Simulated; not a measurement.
# Varying the input for B₂W

All trials start from this input:

```yaml
crystal:
  lattice:
    - [3.0223864087, 0.0, 0.0]
    - [-1.5111932044, 2.61746341, 0.0]
    - [0.0, 0.0, 3.382029]
  atoms:
    - { symbol: B, position: [0.33333333, 0.66666667, 0.5] }
    - { symbol: B, position: [0.66666667, 0.33333333, 0.5] }
    - { symbol: W, position: [0.0, 0.0, 0.0] }
basis:
  ecutwfc: 420
kpoints:
  mp_grid: { grid: [6, 6, 4] }
hamiltonian:
  xc: pbe
scf:
  occupations: { method: gaussian, width: 0.1 }
output:
  forces: true
  stress: true
  eigenvalues: true
```

Command:

```bash
dft run input.yaml --threads 1 --pin off --max-ram 1331MiB --backend cpu --events-out ev --progress --plain --runs-dir out
```

The run converges in 6 SCF iterations on 21 irreducible k-points: pressure -1.80 GPa, no gap.

Settings here are deliberately varied, not converged. Each trial's input is given as a difference from the reference's; energies are extrapolated to zero smearing where there is one, and pressure is positive in compression. Charged cells sit in a uniform background, and their pressures hang on that convention.

Trial 1:

```diff
 hamiltonian:
+  dispersion: d3bj
 scf:
+  n_extra_bands: 20
```

The run converges in 6 SCF iterations on 21 irreducible k-points: pressure -9.53 GPa, no gap.

Trial 2:

```diff
+total_charge: -0.5
 basis:
-  ecutwfc: 420
+  ecutwfc: "23 Ha"
+  ecutrho_ratio: 8
 kpoints:
-  mp_grid: { grid: [6, 6, 4] }
+  mp_grid: { kspacing: 1.0 }
 hamiltonian:
-  xc: pbe
+  xc: r2scan
 scf:
-  occupations: { method: gaussian, width: 0.1 }
+  occupations: { method: methfessel_paxton, width: "0.005 Ry" }
+  max_iter: 80
+  convergence: { dr2_threshold: "1e-9 eV" }
```

The run converges in 10 SCF iterations on 6 irreducible k-points: pressure -14.44 GPa (with the neutralising background of the charged cell), no gap. It warns that the SCF threshold is loose for the stress.

Trial 3:

```diff
+total_charge: -1
 hamiltonian:
-  xc: pbe
+  xc: lda
 scf:
-  occupations: { method: gaussian, width: 0.1 }
+  occupations: { method: gaussian, width: "0.005 Ry" }
+  mixing: { algorithm: broyden, ndim: 1, beta: 1.0, preconditioner: none }
+  initial_density: { chi_scale: 0, normalization: atom }
+  max_iter: 60
```

The run converges in 35 SCF iterations on 21 irreducible k-points: pressure -49.37 GPa (with the neutralising background of the charged cell), no gap.

Trial 4:

```diff
 hamiltonian:
-  xc: pbe
+  xc: lda
 scf:
-  occupations: { method: gaussian, width: 0.1 }
+  occupations: { method: tetrahedron, width: 0.05 }
+  max_iter: 78
+magnetization:
+  spin_polarized: true
+  initial_magnetization: 0.0
+  spin_locking: { lock_magnetization: hard }
```

The run converges in 7 SCF iterations on 21 irreducible k-points: pressure -14.44 GPa, no gap, cell moment 0.00 μB. It warns that the printed bands weren't solved further after the SCF; that no starting moments were given; that the smearing width isn't read; that the state wasn't tested for a lower one; that the SCF threshold is loose for the stress; that forces and stress under tetrahedra may miss the energy's slope.

Trial 5:

```diff
 basis:
-  ecutwfc: 420
+  ecutwfc: 500
+  ecutrho_ratio: 12
 scf:
+  lower_state_search: standard
```

The run converges in 6 SCF iterations on 21 irreducible k-points: energy 1.29 meV per atom below the reference, pressure -1.81 GPa, no gap.

Trial 6:

```diff
 scf:
+  algorithm: damped
+  max_iter: 95
```

The program refuses the input:

```text
Error: YAML parse error: error: line 18 column 14: unknown variant `damped`, expected one of auto, density_mixing, direct_min
```

Wall time of the runs with 3 atoms in the input, where recorded: PBE single point (2 runs), 1.6 to 2.5 s each; PBE+D3(BJ) single point, 2.1 s; LDA single point (2 runs), 2 to 4.4 s each; r2SCAN single point, 6.5 s. They ran on one thread (processor not recorded). The times give a sense of scale, and aren't a controlled comparison. The program was a development build.
